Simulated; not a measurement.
Structure: COD 4318778, as refined from experiment and not relaxed. The listed cell was then made from it by scaling, straining or moving an atom.

RbLuSe2: DFT, PBEsol, PAW with the program's default frozen-core files, scalar-relativistic. What sets it apart from a plain run of this crystal: equal xy, yz and zx engineering shear strains of -1 %.

Command: `dft run input.yaml --threads 1 --pin off --max-ram 4096MiB --backend cpu --events-out ev --progress --plain --runs-dir out` The run took 24 s on 1 thread of Intel(R) Xeon(R) 6975P-C (Granite Rapids), with other jobs on the host, peak memory 0.83 GiB.

```yaml
crystal:
  lattice:
    - [2.0193840887, 1.1423755329, 7.8550462165]
    - [-2.1100179455, 1.1630225431, 7.8756932266]
    - [-0.0274360931, -2.423468026, 7.8832505569]
  atoms:
    - { symbol: Rb, position: [0.0, 0.0, 0.0] }
    - { symbol: Lu, position: [0.5, 0.5, 0.5] }
    - { symbol: Se, position: [0.23179, 0.23179, 0.23179] }
    - { symbol: Se, position: [0.76821, 0.76821, 0.76821] }
kpoints:
  mp_grid: { grid: [7, 7, 7] }
scf:
  occupations: { method: fermi_dirac, width: 0.03 }
hamiltonian:
  xc: pbesol
  pseudopotentials: { kind: paw }
output:
  forces: true
  stress: true
  eigenvalues: true
  efg: { contact_densities: true }
```

Output (standing set-up lines are left out):

```
basis.fft_grid_basis auto: the FFT boxes are laid along the combinations [[1, 0, -1], [-1, 1, 0], [1, 0, 0]] of the cell's own vectors, 4.112, 4.130 and 8.191 Å long. The dense box has 30×30×60 points. Along the cell's own vectors, as sized, it would have 60×60×60, 4.00 times as many. basis.fft_grid_basis: typed keeps the cell's own vectors: state it where this run's energies or levels are differenced outside the engine with another run's, or held beside a run that keeps those vectors.
Crystal: 4 atoms, lattice volume = 116.231 Å³
Basis set: ecut = 420 eV, 2253 PW (Γ), FFT grids on a1−a3, −a1+a2, a1, exchange–correlation on 60×60×120 points (8 copies of the dense FFT grid, shifted against one another)
Symmetry: 2 space group operations
Space group: P-1 (ITA 2), of the structure as read, at distance tolerance 4.9e-5 Å
k-points: 172 of 343
SCF iter   1: F=—  HF=-28683.625733 eV  |F-HF|=—  |Δ(HF+E_count)|=         —  Δρ=2.74e-3  dr2=1.65e-2  ethr=1.77e-3  ⟨swp⟩=7.5  Hψ=31494  notcnv=0  defer=12
preconditioner: auto → Resta (q_TF=auto, 2.483 Å⁻¹)  ε∞=5.4  [insulator: Δε(μ)=1.771 eV  Ē_g=9.840 eV  σ=0.030 eV  W_gap=1.00  n_scr=30 (ndim 8)  ℏωp=20.7 eV  f_vac=0.094  D(μ)=0.00/eV (n_scr^D=0)  ε∞_Penn≈5.4]
SCF iter   2: F=—  HF=-28683.618972 eV  |F-HF|=—  |Δ(HF+E_count)|=   6.76e-3  Δρ=1.33e-3  dr2=3.24e-3  ethr=2.51e-5  ⟨swp⟩=3.0  Hψ=15728  notcnv=0  defer=397
SCF iter   3: F=—  HF=-28683.618848 eV  |F-HF|=—  |Δ(HF+E_count)|=   1.24e-4  Δρ=6.06e-4  dr2=3.88e-4  ethr=4.90e-6  ⟨swp⟩=2.0  Hψ=10799  notcnv=0  defer=225
automatic band count: iteration 3 solves 39 bands in place of 40: the levels show a gap, and the empty bands left out lie too high to hold charge; the band table lists the bands solved (type scf.n_extra_bands for more)
SCF iter   4: F=—  HF=-28683.618668 eV  |F-HF|=—  |Δ(HF+E_count)|=   1.80e-4  Δρ=3.68e-4  dr2=1.84e-4  ethr=5.88e-7  ⟨swp⟩=3.0  Hψ=15582  notcnv=0  defer=225
SCF iter   5: F=—  HF=-28683.618666 eV  |F-HF|=—  |Δ(HF+E_count)|=   1.75e-6  Δρ=1.42e-4  dr2=3.60e-5  ethr=2.78e-7  ⟨swp⟩=2.2  Hψ=10535  notcnv=0  defer=225
SCF iter   6: F=—  HF=-28683.618679 eV  |F-HF|=—  |Δ(HF+E_count)|=   1.22e-5  Δρ=3.56e-5  dr2=2.36e-6  ethr=5.45e-8  ⟨swp⟩=2.1  Hψ=11195  notcnv=0  defer=225
SCF iter   7: F=—  HF=-28683.618681 eV  |F-HF|=—  |Δ(HF+E_count)|=   2.45e-6  Δρ=1.22e-5  dr2=2.48e-7  ethr=3.57e-9  ⟨swp⟩=2.5  Hψ=12963  notcnv=0  defer=225
SCF iter   8: F=-28683.618681 eV  HF=-28683.618681 eV  |F-HF|=1.30e-8  |Δ(HF+E_count)|=   1.75e-7  Δρ=4.21e-6  dr2=2.24e-8  ethr=1.52e-10  ⟨swp⟩=12.8  Hψ=47941  notcnv=0
SCF 1 converged in 8 iterations: F = -28683.618681 eV  dr2 = 2.24e-8
  greatest PAW one-centre occupation: 1.000 electrons in one spin orbital (limit 2), on the Se atom at site 3 (counted from 0), in its partial waves of l = 2
SCF converged after 8 iterations
Free energy (F): -28683.618681 eV
Harris-Foulkes:  -28683.618681 eV  (|F-HF|=1.30e-8)
Internal energy: -28683.618681 eV  (E = F + TS)
E sigma→0 (E₀):  -28683.618681 eV
Fermi energy:    8.786798 eV
--- Per-component energies (eV) ---
  E_band       = -914.327871
  E_kinetic    = 850.312565
  E_local      = -15189.219862  (includes V_loc(G=0)·N_el)
  E_nonlocal   = -430.150610
  E_hartree    = 6848.640369
  E_xc         = -554.496573
  E_vxc        = -592.748351  (∫ρ·V_xc dr)
  E_paw        = -13558.801181  (= ΣΔE_a)
  E_vpaw       = 750.187392  (= ΣTr[D̂ρ^β])
  E_aug_tail   = -0.001171  (compensation charges beyond the density's cutoff)
  E_ewald      = -6653.234957
  E_core_change = 3.332739  (= ΣΔE_core)
  E_smearing   = -0.000000  (= −TS)
  E_closure    = -0.000000  (closes the sum)
  Σ components = -28683.618681   (vs F -28683.618681, Δ=0.00e0)
--- Forces (eV/Å), atoms counted from 1 ---
  atom   1  Rb     0.00000000     0.00000000     0.00000000
  atom   2  Lu     0.00000000     0.00000000     0.00000000
  atom   3  Se     0.05564062     0.04495078    -0.16226117
  atom   4  Se    -0.05564062    -0.04495078     0.16226117
  max |Σ_I F_I| component: 0.00e0 eV/Å
--- Stress (GPa, compression-positive) ---
       -1.033210       0.411699       0.505244
        0.411699      -1.281532       0.379520
        0.505244       0.379520      -0.939759
  P = ⅓ Tr σ = -1.0848 GPa (-10.848 kbar)
--- PAW observables at the nuclei: V_zz in 10²¹ V/m², potentials from the cell's mean, atoms counted from 1 ---
  atom   1  Rb V_zz =    -5.460206   η = 0.0931   by run symmetry: allowed
            electrostatic potential = -5307.749381 V   contact ρ = 361345.009295 e/Å³
  atom   2  Lu V_zz =    -3.763330   η = 0.6677   by run symmetry: allowed
            electrostatic potential = -13863.869334 V   contact ρ = 6956000.314492 e/Å³
  atom   3  Se V_zz =    -1.306877   η = 0.4214   by run symmetry: allowed
            electrostatic potential = -4711.097078 V   contact ρ = 262387.611589 e/Å³
  atom   4  Se V_zz =    -1.306877   η = 0.4214   by run symmetry: allowed
            electrostatic potential = -4711.097078 V   contact ρ = 262387.611589 e/Å³
--- Band table (eV; the first three rows and the last of 172) ---
  k-point 0: bands = ["-47.6758", "-38.2685", "-38.2685", "-38.2653", "-38.2652", "-38.2635", "-38.2633", "-38.2609", "-38.2607", "-38.2601", "-38.2600", "-18.3953", "-18.3852", "-18.3160", "-18.3098", "-4.2788", "-3.8969", "-2.3673", "-2.3602", "-2.0690", "3.5664", "3.5678", "3.5805", "3.5851", "3.6008", "3.6017", "3.6232", "4.4031", "6.1827", "6.2111", "7.5096", "7.8473", "7.8784", "10.3905", "10.8560", "11.0204", "11.0702", "12.6225", "12.9532"]
  k-point 1: bands = ["-47.6755", "-38.2685", "-38.2685", "-38.2653", "-38.2652", "-38.2635", "-38.2633", "-38.2609", "-38.2607", "-38.2601", "-38.2600", "-18.3882", "-18.3815", "-18.3302", "-18.3140", "-4.1806", "-3.8439", "-2.4429", "-2.3857", "-2.1233", "3.5663", "3.5716", "3.5842", "3.5866", "3.5936", "3.6012", "3.6168", "4.6251", "5.9164", "6.2381", "6.8780", "7.5169", "7.5773", "10.7391", "10.9092", "11.4371", "11.7424", "12.4050", "13.1510"]
  k-point 2: bands = ["-47.6749", "-38.2685", "-38.2684", "-38.2652", "-38.2651", "-38.2635", "-38.2633", "-38.2609", "-38.2607", "-38.2600", "-38.2600", "-18.3758", "-18.3722", "-18.3608", "-18.3216", "-3.9558", "-3.7320", "-2.5816", "-2.4360", "-2.2435", "3.5720", "3.5795", "3.5802", "3.5896", "3.5969", "3.6008", "3.6056", "4.8583", "5.4619", "5.9125", "6.3354", "7.1168", "7.2209", "10.3361", "11.7334", "12.1179", "12.2230", "12.9247", "13.2556"]
  k-point 171: bands = ["-47.6744", "-38.2685", "-38.2683", "-38.2653", "-38.2651", "-38.2635", "-38.2633", "-38.2608", "-38.2606", "-38.2600", "-38.2599", "-18.3911", "-18.3683", "-18.3519", "-18.3333", "-3.8244", "-3.5765", "-2.6405", "-2.4844", "-2.3654", "3.5690", "3.5787", "3.5914", "3.5952", "3.6048", "3.6071", "3.6088", "4.3922", "5.2327", "6.1515", "6.3693", "6.7786", "6.8648", "9.9834", "11.8950", "12.2107", "12.6185", "13.2007", "13.8623"]
```
